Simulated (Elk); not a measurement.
**Momentum density of LaS (Fm-3m)**

```
La S
1.0
     0.00000    2.92700    2.92700
     2.92700    0.00000    2.92700
     2.92700    2.92700    0.00000
La S
1 1
Direct
  0.00000 0.00000 0.00000
  0.50000 0.50000 0.50000
```

Computed, not measured; unless marked otherwise by LDA, all-electron APW+lo in Elk 11.2.3 with local patches, scalar-relativistic. k mesh 8×8×8, Fermi-Dirac smearing of 0.027 eV, RKmax 7.5. Cell and positions are as listed in the database, not relaxed. This phase needn't be the one found at ambient conditions.

The momentum density of the 17 electrons in bands (cores left out) is summed up to 8 bohr⁻¹ and integrated over planes: J(p) = ∬ ρ(p) d²p⊥, in electrons a cell per bohr⁻¹, impulse approximation, no correlation correction.

Problem. What are the directional profiles (Cartesian directions)?

Solution. 

```
p (bohr⁻¹)  J[100]  J[110]  J[111]
      0.00   9.005   8.826   9.092
      0.25   8.539   8.549   8.506
      0.50   7.444   7.575   7.385
      0.75   5.140   5.286   5.549
      1.00   3.280   2.980   2.816
      1.25   1.367   1.419   1.431
      1.50   0.660   0.737   0.769
      1.75   0.455   0.453   0.441
      2.00   0.323   0.318   0.315
      2.25   0.292   0.266   0.262
      2.50   0.229   0.237   0.235
      2.75   0.208   0.211   0.212
      3.00   0.179   0.179   0.180
      3.25   0.169   0.154   0.151
      3.50   0.126   0.127   0.127
      3.75   0.092   0.097   0.100
      4.00   0.074   0.080   0.079
```

Problem. How many electrons have |p| along the first direction under 4 bohr⁻¹?

Solution. Twice the area under J[100] is 16.52 (the cutoff trims the planes, and the coarse grid in p adds an error of a per cent or so) of 17; the rest lies at higher momentum, in the tails that orthogonality to the cores and any tightly bound shells give, or beyond the cutoff.

Limits of these numbers: this read-out of Elk was held against a second program or published values on a few crystals only; anisotropy of a metal carries mesh noise.

Timing: the Elk run behind this (2 atoms in its input, one SCF iteration) needed 2 min (wall time) on one thread of Arm Neoverse N1. The command was `OMP_NUM_THREADS=1 elk`. The host was shared, so the time is rough.
